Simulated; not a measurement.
**Si: stress in a strained cell**

Si is deformed so: x and y strained by +1.5 %, z held. What stress and forces result, by LAPW, PAW and all-electron datasets made for the crystal?

Computed with an electronic-structure code (DFT r²SCAN, scalar-relativistic, unless a step's input says otherwise).

1 further run of the same task is left out (it didn't finish).

## (1) Starting point

It takes space group I4_1/amd (No. 141, tetragonal). Conventional cell: a = 4.743 Å, b = 4.743 Å, c = 2.659 Å, α = 90.00°, β = 90.00°, γ = 90.00°. Si (site symmetry -4m2) has 6 Si at 2.46 to 2.66 Å as nearest neighbours.

Structure file:

```cif
data_structure
_symmetry_space_group_name_H-M 'P 1'
_symmetry_Int_Tables_number 1
_cell_length_a 3.6075
_cell_length_b 3.6075
_cell_length_c 3.6075
_cell_angle_alpha 97.803
_cell_angle_beta 97.803
_cell_angle_gamma 136.757
_cell_volume 29.90
loop_
_atom_site_label
_atom_site_type_symbol
_atom_site_fract_x
_atom_site_fract_y
_atom_site_fract_z
_atom_site_occupancy
Si1 Si 0.25000 0.75000 0.50000 1
Si2 Si 0.50000 0.50000 0.00000 1
```

Atoms are numbered in the order of the input: Si1, Si2.

## (2) The deformed structure

Space group I4_1/amd before, I4_1/amd after.

## (3) LAPW, all electrons

Input file input.yaml:

```yaml
crystal:
  lattice:
    - [-2.4069428891, 2.4069428891, 1.3292653899]
    - [2.4069428891, -2.4069428891, 1.3292653899]
    - [2.4069428891, 2.4069428891, -1.3292653899]
  atoms:
    - { symbol: Si, position: [0.25, 0.75, 0.5] }
    - { symbol: Si, position: [0.5, 0.5, 0.0] }
kpoints:
  mp_grid: { grid: [16, 16, 16] }
scf:
  occupations: { method: fermi_dirac, width: 0.08 }
hamiltonian:
  xc: r2scan
  pseudopotentials: { kind: all_electron, lapw: { basis_error: 0.00025 } }
output:
  forces: true
  stress: true
  eigenvalues: true
```

Run with:

```console
$ dft run input.yaml --threads 1 --pin off --max-ram 2048MiB --backend cpu --events-out ev --progress --plain --runs-dir out
```

## (4) Frozen-core PAW

Edit input.yaml of step 3 so:

```diff
@@ -14,3 +14,3 @@
   xc: r2scan
-  pseudopotentials: { kind: all_electron, lapw: { basis_error: 0.00025 } }
+  pseudopotentials: { kind: paw }
 output:
@@ -19 +19,2 @@
   eigenvalues: true
+  efg: { contact_densities: true }
```

## (5) All-electron PAW on datasets made for the crystal

Edit input.yaml of step 4 so:

```diff
@@ -14,3 +14,3 @@
   xc: r2scan
-  pseudopotentials: { kind: paw }
+  pseudopotentials: { kind: all_electron, datasets: crystal }
 output:
```

(Steps that only read results are left out.)

Before running it: what results should come out? Wanted: pressure; largest shear or deviatoric stress.

The runs gave:

| quantity | value |
| --- | --- |
| pressure | LAPW -1.03, PAW -1.04, crystal datasets -1.03 GPa |
| largest shear or deviatoric stress (LAPW) | 0.31 GPa |

In words: The largest part of the stress beyond the pressure is 0.31 GPa in size, in the zz component; the atoms are carried along and not relaxed. No run of the undeformed cell stands beside it, so the pressure holds what the given cell had before the change. PAW: stress within 0.01 GPa of LAPW. Crystal datasets: stress within 0.01 GPa of LAPW.

Time and hardware: 3 timed runs behind this (inputs of 2 atoms) took 10 to 53 s of wall time each, on one thread of AMD EPYC 7R43 (Zen 3). The hosts were shared, so the times are rough. The program was a development build.
